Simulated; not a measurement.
The geometry is COD entry 2106471, unchecked; take it as a test cell. The listed cell was then made from it by scaling, straining or moving an atom.

CsICl$_{2}$: DFT, PBE, PAW with the program's default frozen-core files, scalar-relativistic.

The relaxation starts from this cell:

```xyz
4
Lattice="3.0985 1.7889 3.9876 -3.0985 1.7889 3.9876 0.0000 -3.5778 3.9876" Properties=species:S:1:pos:R:3 pbc="T T T"
Cs    0.0000    0.0000    0.0000
I     0.0000    0.0000    5.9813
Cl    0.0000    0.0000    3.4847
Cl    0.0000    0.0000    8.4780
```

Output:

```
I, Cs: output.efg is read without spin–orbit coupling, which moves field gradients at and beside such atoms by some per cent and up to a factor of two; PAW files take it under magnetization.noncollinear and magnetization.spin_orbit
Engine: dft
Pseudopotentials: kind: paw
Pseudopotential: Cs, paw, valence charge 9, recommended cutoff 420 eV (normal)
Pseudopotential: I, paw, valence charge 17, recommended cutoff 420 eV (normal)
Pseudopotential: Cl, paw, valence charge 7, recommended cutoff 420 eV (normal)
Functional definition: PBE
  parameter kappa = 0.804
  parameter beta = 0.06672455060314922
  exchange = pbe_x(kappa = kappa, mu = beta*pi^2/3)
  correlation = pbe_c(beta = beta)
Crystal: 4 atoms, lattice volume = 132.614 Å³
Basis set: ecut = 420 eV, 2593 PW (Γ), exchange–correlation on 72×72×72 points (8 copies of the dense FFT grid, shifted against one another)
Bands: 24, of which v1, the nominal top of the filled ones, is band 20 counted from 1 (19 counted from 0)
Symmetry: 12 space group operations
Space group: R-3m (ITA 166), of the structure as read, at distance tolerance 5.1e-5 Å
k-points: 19 of 125
Non-local potential: Cs, projectors of the file, l = 0: 3, l = 1: 2, l = 2: 2, l = 3: 2
Non-local potential: I, projectors of the file, l = 0: 2, l = 1: 2, l = 2: 2, l = 3: 2
Non-local potential: Cl, projectors of the file, l = 0: 2, l = 1: 2, l = 2: 2
PAW form: soft (Blöchl's): semilocal exchange-correlation on the pseudo side does not see the compensation charge
PAW one-centre angular grid: Cs, 194 points (default); XC on 64 Gauss nodes
PAW one-centre angular grid: I, 590 points (default); XC on 64 Gauss nodes
PAW one-centre angular grid: Cl, 110 points (default); XC on 64 Gauss nodes
Initial density: superposition of atomic densities (neutral atoms: chi_scale 0, normalization atom), corrected by the library's trained network
Initial wavefunctions: pseudopotential atomic-orbital guess
Functional: x = pbe(κ = 0.804, μ = 0.2195149727645171), c = pbe(β = 0.06672455060314922)
SCF iter   1: F=—  HF=-15347.021144 eV  |F-HF|=—  |Δ(HF+E_count)|=         —  Δρ=1.05e-3  dr2=1.67e-3  ethr=1.77e-3  ⟨swp⟩=7.8  Hψ=2568  notcnv=0
preconditioner: auto → Resta (q_TF=auto, 2.234 Å⁻¹)  ε∞=3.4  [insulator: Δε(μ)=2.468 eV  Ē_g=11.015 eV  σ=0.020 eV  W_gap=1.00  n_scr=20 (ndim 8)  ℏωp=17.1 eV  f_vac=0.018  D(μ)=0.00/eV (n_scr^D=0)  ε∞_Penn≈3.4]
SCF iter   2: F=—  HF=-15347.020983 eV  |F-HF|=—  |Δ(HF+E_count)|=   1.61e-4  Δρ=5.56e-4  dr2=3.65e-4  ethr=4.17e-6  ⟨swp⟩=2.4  Hψ=1088  notcnv=0
SCF iter   3: F=—  HF=-15347.021040 eV  |F-HF|=—  |Δ(HF+E_count)|=   5.69e-5  Δρ=1.44e-4  dr2=3.34e-5  ethr=9.13e-7  ⟨swp⟩=2.2  Hψ=641  notcnv=0
SCF iter   4: F=—  HF=-15347.021066 eV  |F-HF|=—  |Δ(HF+E_count)|=   2.65e-5  Δρ=4.65e-5  dr2=2.69e-6  ethr=8.35e-8  ⟨swp⟩=2.2  Hψ=699  notcnv=0
SCF iter   5: F=—  HF=-15347.021068 eV  |F-HF|=—  |Δ(HF+E_count)|=   1.49e-6  Δρ=9.30e-6  dr2=1.27e-7  ethr=6.73e-9  ⟨swp⟩=2.0  Hψ=836  notcnv=0
SCF iter   6: F=-15347.021068 eV  HF=-15347.021068 eV  |F-HF|=6.73e-9  |Δ(HF+E_count)|=   8.13e-8  Δρ=3.59e-6  dr2=1.69e-8  ethr=2.50e-10  ⟨swp⟩=8.6  Hψ=2929  notcnv=0
SCF 1 converged in 6 iterations: F = -15347.021068 eV  dr2 = 1.69e-8
  greatest PAW one-centre occupation: 0.999 electrons in one spin orbital (limit 2), on the I atom at site 1 (counted from 0), in its partial waves of l = 2
relax step   1: F+E_penalty+E_count = -15347.02106806 eV  Δ(F+E_penalty+E_count) = +0.000e0 eV  max|allowed force component| = 5.219e-1 eV/Å  Δτ_max = 0.0000 Å  P = +3.099 GPa  Ω = 132.614 Å³  (6 SCF iters, dr2 threshold 1.00e-7 eV, accepted)
Crystal: 4 atoms, lattice volume = 143.665 Å³
Basis set: ecut = 420 eV, 2797 PW (Γ), exchange–correlation on 72×72×72 points (8 copies of the dense FFT grid, shifted against one another)
Initial density: handed on by an earlier stage of this run
Initial wavefunctions: those handed on with the density
iter 1 solved again at ethr=4.51e-5 eV; its pass at ethr=3.10e-3 eV (dr2=1.80e-2 eV) is discarded
SCF iter   1: F=—  HF=-15347.157141 eV  |F-HF|=—  |Δ(HF+E_count)|=         —  Δρ=2.07e-3  dr2=1.72e-2  ethr=4.51e-5  ⟨swp⟩=2.5  Hψ=3076  notcnv=0
preconditioner: auto → Resta (q_TF=auto, 2.205 Å⁻¹)  ε∞=3.3  [insulator: Δε(μ)=2.163 eV  Ē_g=10.772 eV  σ=0.020 eV  W_gap=1.00  n_scr=20 (ndim 8)  ℏωp=16.4 eV  f_vac=0.033  D(μ)=0.00/eV (n_scr^D=0)  ε∞_Penn≈3.3]
SCF iter   2: F=—  HF=-15347.152494 eV  |F-HF|=—  |Δ(HF+E_count)|=   4.65e-3  Δρ=1.18e-3  dr2=5.74e-3  ethr=4.31e-5  ⟨swp⟩=3.0  Hψ=585  notcnv=0
SCF iter   3: F=—  HF=-15347.150536 eV  |F-HF|=—  |Δ(HF+E_count)|=   1.96e-3  Δρ=3.36e-4  dr2=2.27e-4  ethr=1.43e-5  ⟨swp⟩=3.0  Hψ=799  notcnv=0
SCF iter   4: F=—  HF=-15347.150554 eV  |F-HF|=—  |Δ(HF+E_count)|=   1.81e-5  Δρ=8.45e-5  dr2=1.49e-5  ethr=5.69e-7  ⟨swp⟩=2.9  Hψ=1054  notcnv=0
SCF iter   5: F=—  HF=-15347.150560 eV  |F-HF|=—  |Δ(HF+E_count)|=   5.99e-6  Δρ=2.74e-5  dr2=1.60e-6  ethr=3.74e-8  ⟨swp⟩=2.0  Hψ=777  notcnv=0
SCF iter   6: F=-15347.150561 eV  HF=-15347.150561 eV  |F-HF|=1.22e-7  |Δ(HF+E_count)|=   4.29e-7  Δρ=7.33e-6  dr2=7.09e-8  ethr=1.00e-9  ⟨swp⟩=9.5  Hψ=3377  notcnv=0
SCF 2 converged in 6 iterations: F = -15347.150561 eV  dr2 = 7.09e-8
relax step   2: F+E_penalty+E_count = -15347.15056078 eV  Δ(F+E_penalty+E_count) = -1.295e-1 eV  max|allowed force component| = 1.547e-1 eV/Å  Δτ_max = 0.0050 Å  P = +0.662 GPa  Ω = 143.665 Å³  energy of the carried Pulay correction = -4.580e-4 eV  (6 SCF iters, dr2 threshold 4.00e-7 eV, accepted)
Crystal: 4 atoms, lattice volume = 153.111 Å³
Basis set: ecut = 420 eV, 3021 PW (Γ), exchange–correlation on 72×72×72 points (8 copies of the dense FFT grid, shifted against one another)
iter 1 solved again at ethr=5.14e-5 eV; its pass at ethr=3.10e-3 eV (dr2=2.05e-2 eV) is discarded
SCF iter   1: F=—  HF=-15347.191128 eV  |F-HF|=—  |Δ(HF+E_count)|=         —  Δρ=3.54e-3  dr2=2.10e-2  ethr=5.14e-5  ⟨swp⟩=2.8  Hψ=3091  notcnv=0
preconditioner: auto → Resta (q_TF=auto, 2.181 Å⁻¹)  ε∞=3.2  [insulator: Δε(μ)=2.313 eV  Ē_g=10.700 eV  σ=0.020 eV  W_gap=1.00  n_scr=20 (ndim 8)  ℏωp=15.9 eV  f_vac=0.054  D(μ)=0.00/eV (n_scr^D=0)  ε∞_Penn≈3.2]
SCF iter   2: F=—  HF=-15347.185305 eV  |F-HF|=—  |Δ(HF+E_count)|=   5.82e-3  Δρ=1.70e-3  dr2=5.42e-3  ethr=5.14e-5  ⟨swp⟩=3.0  Hψ=696  notcnv=0
SCF iter   3: F=—  HF=-15347.183674 eV  |F-HF|=—  |Δ(HF+E_count)|=   1.63e-3  Δρ=3.74e-4  dr2=3.04e-4  ethr=1.35e-5  ⟨swp⟩=3.0  Hψ=913  notcnv=0
SCF iter   4: F=—  HF=-15347.183640 eV  |F-HF|=—  |Δ(HF+E_count)|=   3.37e-5  Δρ=6.63e-5  dr2=1.55e-5  ethr=7.60e-7  ⟨swp⟩=2.6  Hψ=889  notcnv=0
SCF iter   5: F=—  HF=-15347.183643 eV  |F-HF|=—  |Δ(HF+E_count)|=   2.66e-6  Δρ=2.11e-5  dr2=7.43e-7  ethr=3.86e-8  ⟨swp⟩=2.2  Hψ=664  notcnv=0
SCF iter   6: F=-15347.183643 eV  HF=-15347.183643 eV  |F-HF|=6.01e-9  |Δ(HF+E_count)|=   7.13e-7  Δρ=5.03e-6  dr2=3.66e-8  ethr=1.00e-9  ⟨swp⟩=9.2  Hψ=3385  notcnv=0
SCF 3 converged in 6 iterations: F = -15347.183643 eV  dr2 = 3.66e-8
relax step   3: F+E_penalty+E_count = -15347.18364342 eV  Δ(F+E_penalty+E_count) = -3.308e-2 eV  max|allowed force component| = 2.466e-2 eV/Å  Δτ_max = 0.0630 Å  P = +0.224 GPa  Ω = 153.111 Å³  energy of the carried Pulay correction = -8.214e-4 eV  (6 SCF iters, dr2 threshold 4.00e-7 eV, accepted)
Crystal: 4 atoms, lattice volume = 155.708 Å³
Basis set: ecut = 420 eV, 3057 PW (Γ), exchange–correlation on 72×72×72 points (8 copies of the dense FFT grid, shifted against one another)
iter 1 solved again at ethr=2.60e-6 eV; its pass at ethr=3.10e-3 eV (dr2=1.04e-3 eV) is discarded
SCF iter   1: F=—  HF=-15347.185811 eV  |F-HF|=—  |Δ(HF+E_count)|=         —  Δρ=5.85e-4  dr2=1.05e-3  ethr=2.60e-6  ⟨swp⟩=2.2  Hψ=2967  notcnv=0
preconditioner: auto → Resta (q_TF=auto, 2.175 Å⁻¹)  ε∞=3.2  [insulator: Δε(μ)=2.317 eV  Ē_g=10.644 eV  σ=0.020 eV  W_gap=1.00  n_scr=20 (ndim 8)  ℏωp=15.7 eV  f_vac=0.058  D(μ)=0.00/eV (n_scr^D=0)  ε∞_Penn≈3.2]
SCF iter   2: F=—  HF=-15347.185502 eV  |F-HF|=—  |Δ(HF+E_count)|=   3.09e-4  Δρ=2.93e-4  dr2=3.05e-4  ethr=2.60e-6  ⟨swp⟩=2.6  Hψ=613  notcnv=0
SCF iter   3: F=—  HF=-15347.185390 eV  |F-HF|=—  |Δ(HF+E_count)|=   1.12e-4  Δρ=8.10e-5  dr2=1.60e-5  ethr=7.62e-7  ⟨swp⟩=2.5  Hψ=673  notcnv=0
SCF iter   4: F=—  HF=-15347.185387 eV  |F-HF|=—  |Δ(HF+E_count)|=   3.02e-6  Δρ=1.61e-5  dr2=7.71e-7  ethr=4.01e-8  ⟨swp⟩=2.2  Hψ=662  notcnv=0
SCF iter   5: F=-15347.185387 eV  HF=-15347.185387 eV  |F-HF|=3.63e-8  |Δ(HF+E_count)|=   2.93e-7  Δρ=4.39e-6  dr2=3.45e-8  ethr=6.31e-10  ⟨swp⟩=9.8  Hψ=3326  notcnv=0
SCF 4 converged in 5 iterations: F = -15347.185387 eV  dr2 = 3.45e-8
relax step   4: F+E_penalty+E_count = -15347.18538725 eV  Δ(F+E_penalty+E_count) = -1.744e-3 eV  max|allowed force component| = 4.243e-3 eV/Å  Δτ_max = 0.0082 Å  P = +0.042 GPa  Ω = 155.708 Å³  energy of the carried Pulay correction = -9.173e-4 eV  (5 SCF iters, dr2 threshold 2.52e-7 eV, accepted)
Crystal: 4 atoms, lattice volume = 156.333 Å³
iter 1 solved again at ethr=1.81e-7 eV; its pass at ethr=3.10e-3 eV (dr2=7.26e-5 eV) is discarded
SCF iter   1: F=—  HF=-15347.185462 eV  |F-HF|=—  |Δ(HF+E_count)|=         —  Δρ=1.57e-4  dr2=6.31e-5  ethr=1.81e-7  ⟨swp⟩=3.0  Hψ=2588  notcnv=0
preconditioner: auto → Resta (q_TF=auto, 2.174 Å⁻¹)  ε∞=3.2  [insulator: Δε(μ)=2.318 eV  Ē_g=10.630 eV  σ=0.020 eV  W_gap=1.00  n_scr=20 (ndim 8)  ℏωp=15.7 eV  f_vac=0.060  D(μ)=0.00/eV (n_scr^D=0)  ε∞_Penn≈3.2]
SCF iter   2: F=—  HF=-15347.185448 eV  |F-HF|=—  |Δ(HF+E_count)|=   1.35e-5  Δρ=7.69e-5  dr2=1.74e-5  ethr=1.58e-7  ⟨swp⟩=2.8  Hψ=623  notcnv=0
SCF iter   3: F=—  HF=-15347.185438 eV  |F-HF|=—  |Δ(HF+E_count)|=   1.00e-5  Δρ=1.91e-5  dr2=1.05e-6  ethr=4.36e-8  ⟨swp⟩=2.1  Hψ=657  notcnv=0
SCF iter   4: F=—  HF=-15347.185440 eV  |F-HF|=—  |Δ(HF+E_count)|=   1.94e-6  Δρ=4.15e-6  dr2=4.30e-8  ethr=2.61e-9  ⟨swp⟩=2.6  Hψ=763  notcnv=0
SCF iter   5: F=-15347.185440 eV  HF=-15347.185440 eV  |F-HF|=1.04e-9  |Δ(HF+E_count)|=   2.04e-8  Δρ=1.46e-6  dr2=5.17e-9  ethr=2.56e-11  ⟨swp⟩=8.6  Hψ=2954  notcnv=0
SCF 5 converged in 5 iterations: F = -15347.185440 eV  dr2 = 5.17e-9
relax step   5: F+E_penalty+E_count = -15347.18544019 eV  Δ(F+E_penalty+E_count) = -5.294e-5 eV  max|allowed force component| = 4.472e-5 eV/Å  Δτ_max = 0.0024 Å  P = +0.002 GPa  Ω = 156.333 Å³  energy of the carried Pulay correction = -9.401e-4 eV  (5 SCF iters, dr2 threshold 1.03e-8 eV, accepted)
Basis set: ecut = 420 eV, 3057 PW (Γ), exchange–correlation on 80×80×80 points (8 copies of the dense FFT grid, shifted against one another)
Initial wavefunctions: pseudopotential atomic-orbital guess (no wavefunctions were taken with the density)
iter 1 solved again at ethr=2.54e-7 eV; its pass at ethr=3.10e-3 eV (dr2=1.02e-4 eV) is discarded
SCF iter   1: F=—  HF=-15347.152490 eV  |F-HF|=—  |Δ(HF+E_count)|=         —  Δρ=9.12e-4  dr2=3.68e-5  ethr=2.54e-7  ⟨swp⟩=3.2  Hψ=3836  notcnv=0
preconditioner: auto → Resta (q_TF=auto, 2.174 Å⁻¹)  ε∞=3.2  [insulator: Δε(μ)=2.319 eV  Ē_g=10.632 eV  σ=0.020 eV  W_gap=1.00  n_scr=20 (ndim 8)  ℏωp=15.7 eV  f_vac=0.059  D(μ)=0.00/eV (n_scr^D=0)  ε∞_Penn≈3.2]
SCF iter   2: F=—  HF=-15347.177206 eV  |F-HF|=—  |Δ(HF+E_count)|=   2.47e-2  Δρ=4.60e-4  dr2=8.12e-6  ethr=9.21e-8  ⟨swp⟩=2.0  Hψ=798  notcnv=0
SCF iter   3: F=—  HF=-15347.186377 eV  |F-HF|=—  |Δ(HF+E_count)|=   9.17e-3  Δρ=7.47e-5  dr2=5.45e-7  ethr=2.03e-8  ⟨swp⟩=2.0  Hψ=817  notcnv=0
SCF iter   4: F=—  HF=-15347.186622 eV  |F-HF|=—  |Δ(HF+E_count)|=   2.44e-4  Δρ=7.84e-6  dr2=4.29e-8  ethr=1.36e-9  ⟨swp⟩=2.0  Hψ=733  notcnv=0
SCF iter   5: F=—  HF=-15347.186624 eV  |F-HF|=—  |Δ(HF+E_count)|=   2.15e-6  Δρ=1.39e-6  dr2=6.61e-9  ethr=1.07e-10  ⟨swp⟩=2.1  Hψ=720  notcnv=0
SCF iter   6: F=—  HF=-15347.186624 eV  |F-HF|=—  |Δ(HF+E_count)|=   1.80e-8  Δρ=3.92e-7  dr2=4.94e-10  ethr=1.65e-11  ⟨swp⟩=2.0  Hψ=689  notcnv=0
SCF iter   7: F=-15347.186624 eV  HF=-15347.186624 eV  |F-HF|=4.37e-11  |Δ(HF+E_count)|=  9.99e-10  Δρ=8.10e-8  dr2=1.26e-11  ethr=1.00e-12  ⟨swp⟩=6.0  Hψ=2728  notcnv=0
SCF 6 converged in 7 iterations: F = -15347.186624 eV  dr2 = 1.26e-11
relax step   6: F+E_penalty+E_count = -15347.18662406 eV  Δ(F+E_penalty+E_count) = -1.184e-3 eV  max|allowed force component| = 1.446e-4 eV/Å  Δτ_max = 0.0000 Å  P = +0.011 GPa  Ω = 156.333 Å³  stress off target by 1.35e-2 GPa  SCF on the basis re-selected at this cell (its energy is not comparable with the rows above)  (7 SCF iters)
basis re-selected at this cell: Δ(F+E_penalty+E_count) = -1.184e-3 eV, ΔP = +0.009 GPa vs the last step (what re-selecting the basis moved, of the pressure what is left beyond the Pulay correction that the steps carried, after the strain that the cell walked since its last selection, with what the two solves' SCF thresholds leave and, on support functions, any second-order correction that the steps lacked; it is no measure of the basis error at this ecutwfc). The dense FFT grid was sized anew with the basis: this SCF ran on 40×40×40 points, the steps before it on 36×36×36, so part of this shift can come from that change (see relax.cell in the input reference). This SCF's stress stands 1.35e-2 GPa from its target on what of the cell is left free (relax.cell.stress_tol is 5.00e-2 GPa) and its largest allowed force component is 1.45e-4 eV/Å (relax.f_tol is 5.00e-3 eV/Å): within both
SCF converged after 7 iterations
Free energy (F): -15347.186624 eV
Harris-Foulkes:  -15347.186624 eV  (|F-HF|=4.37e-11)
Internal energy: -15347.186624 eV  (E = F + TS)
E sigma→0 (E₀):  -15347.186624 eV
Fermi energy:    3.803039 eV
--- Per-component energies (eV) ---
  E_band       = -526.868588
  E_kinetic    = 652.073544
  E_local      = -3217.271066  (includes V_loc(G=0)·N_el)
  E_nonlocal   = -5.448352
  E_hartree    = 1484.516718
  E_xc         = -516.560037
  E_vxc        = -498.759910  (∫ρ·V_xc dr)
  E_paw        = -11198.868723  (= ΣΔE_a)
  E_vpaw       = -426.496460  (= ΣTr[D̂ρ^β])
  E_aug_tail   = 0.000174  (compensation charges beyond the density's cutoff)
  E_ewald      = -2545.628882
  E_smearing   = -0.000000  (= −TS)
  E_closure    = -0.000000  (closes the sum)
  Σ components = -15347.186624   (vs F -15347.186624, Δ=0.00e0)
--- Forces (eV/Å), atoms counted from 1 ---
  atom   1  Cs    -0.00000000     0.00000000     0.00000000
  atom   2  I     -0.00000000     0.00000000     0.00000000
  atom   3  Cl     0.00000000    -0.00000000     0.00014458
  atom   4  Cl    -0.00000000     0.00000000    -0.00014458
  max |Σ_I F_I| component: 4.63e-18 eV/Å
--- Stress (GPa, compression-positive) ---
        0.009352       0.000000       0.000000
        0.000000       0.009352      -0.000000
        0.000000      -0.000000       0.013502
  P = ⅓ Tr σ = 0.0107 GPa (0.107 kbar)
--- PAW observables at the nuclei: V_zz in 10²¹ V/m², potentials from the cell's mean, atoms counted from 1 ---
  atom   1  Cs V_zz =    +2.886748   η = 0.0000   by run symmetry: allowed
            electrostatic potential = -9371.629164 V   contact ρ = 1900598.792486 e/Å³
  atom   2  I  V_zz =  +173.609748   η = 0.0000   by run symmetry: allowed
            electrostatic potential = -8883.863419 V   contact ρ = 1603984.456949 e/Å³
  atom   3  Cl V_zz =   +22.448189   η = 0.0000   by run symmetry: allowed
            electrostatic potential = -1773.810185 V   contact ρ = 24096.825819 e/Å³
  atom   4  Cl V_zz =   +22.448189   η = 0.0000   by run symmetry: allowed
            electrostatic potential = -1773.810185 V   contact ρ = 24096.825819 e/Å³
--- Band table (eV; the first three rows and the last of 19) ---
  k-point 0: bands = ["-41.9939", "-41.8578", "-41.8578", "-41.4245", "-41.4245", "-17.4767", "-11.6148", "-11.0469", "-8.3918", "-4.2865", "-4.2834", "-4.2834", "-1.7083", "0.5434", "0.5434", "0.7326", "0.9648", "0.9648", "1.9866", "1.9866", "5.3618", "7.3616", "8.2268", "8.2268"]
  k-point 1: bands = ["-41.9939", "-41.8578", "-41.8578", "-41.4245", "-41.4245", "-17.4755", "-11.5932", "-11.0666", "-8.4164", "-4.2968", "-4.2839", "-4.2740", "-1.7074", "0.3584", "0.5908", "0.7991", "0.9608", "1.0395", "1.9127", "2.1627", "5.2475", "7.8915", "8.5426", "8.5648"]
  k-point 2: bands = ["-41.9939", "-41.8577", "-41.8577", "-41.4245", "-41.4245", "-17.4736", "-11.5533", "-11.1036", "-8.4557", "-4.3131", "-4.2847", "-4.2533", "-1.7109", "0.0696", "0.6778", "0.9496", "0.9594", "1.1385", "1.7934", "2.4487", "5.1103", "8.9702", "9.2005", "9.3568"]
  k-point 18: bands = ["-41.9939", "-41.8577", "-41.8577", "-41.4245", "-41.4245", "-17.4710", "-11.4004", "-11.2040", "-8.6042", "-4.3305", "-4.3126", "-4.2945", "-1.5522", "-0.0676", "-0.0128", "1.0811", "1.2303", "1.3260", "2.5411", "2.5684", "5.0985", "8.9326", "9.3391", "9.5781"]
--- Relaxed structure (5 steps of the walk, 5 accepted, 1 SCFs on fresh bases) ---
  F+E_penalty+E_count = -15347.18662406 eV   max|allowed force component| = 1.446e-4 eV/Å   (the final SCF, on the basis selected at the relaxed cell)
  cell:  # Å, volume = 156.3327 Å³
    - [3.2677372953633608, 1.8866290071013512, 4.226343551058217]
    - [-3.2677372953633608, 1.8866290071013512, 4.226343551058217]
    - [1.689876804534157e-17, -3.7732580142556964, 4.226343551034559]
  atoms:
    - { symbol: Cs, position: [-3.6252783688355783e-20, -3.625278368835583e-20, -3.625278369093602e-20] }
    - { symbol: I, position: [0.5000000000000001, 0.5000000000000001, 0.5000000000000001] }
    - { symbol: Cl, position: [0.297041626579318, 0.297041626579318, 0.297041626579318] }
    - { symbol: Cl, position: [0.7029583734206819, 0.7029583734206819, 0.702958373420682] }
```

The run behind this (4 atoms in its input) needed 12 s (wall time) on one thread (processor not recorded). Launch command: `dft run input.yaml --threads 1 --pin off --max-ram 3072MiB --backend cpu --events-out ev --progress --plain --runs-dir out`. The program was a development build.
